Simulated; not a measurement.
The system is SrTl.

```
Tl Sr
1.0
     4.03200    0.00000    0.00000
     0.00000    4.03200    0.00000
     0.00000    0.00000    4.03200
Tl Sr
1 1
Direct
  0.50000 0.50000 0.50000
  0.00000 0.00000 0.00000
```

* Program: an electronic-structure code
* Task: single point
* Functional: PBE
* Potentials or basis: built-in PAW
* Cutoff: 420 eV (not typed: the program's choice for these potentials)
* k mesh: 7 × 7 × 7
* Occupations: fermi-dirac, width 0.05 eV
* Spin: no spin polarisation

On this cell: pressure 1.5 GPa; largest force zero by symmetry; band gap on the k mesh none (metal or under the smearing width).

The same run follows on a disturbed copy (atoms moved at random, drawn with an rms of 0.05 Å):

```
Tl Sr
1.0
     4.03200    0.00000    0.00000
     0.00000    4.03200    0.00000
     0.00000    0.00000    4.03200
Tl Sr
1 1
Direct
  0.51050 0.49980 0.50530
  0.00426 0.99593 0.98834
```

Problem. What changes?

Solution. The energy (extrapolated to zero smearing) moves by +2.7 meV/atom; pressure 1.5 GPa; largest force 0.149 eV/Å; band gap on the k mesh none (metal or under the smearing width).

Forces on the atoms (eV/Å):
```
Tl  -0.051 -0.032 -0.137
Sr   0.051  0.032  0.137
```

Timing: of two timed runs behind this (PBE single point; inputs of 2 atoms), the shorter took 0.42 s of wall time and the longer 3.7 s, on 2 threads of AMD EPYC 9R45 (Zen 5). Launch command: `dft run input.yaml --threads 2 --pin off --max-ram 5120MiB --backend cpu --events-out ev --progress --plain --runs-dir out`. The hosts were shared, and the program was a development build.
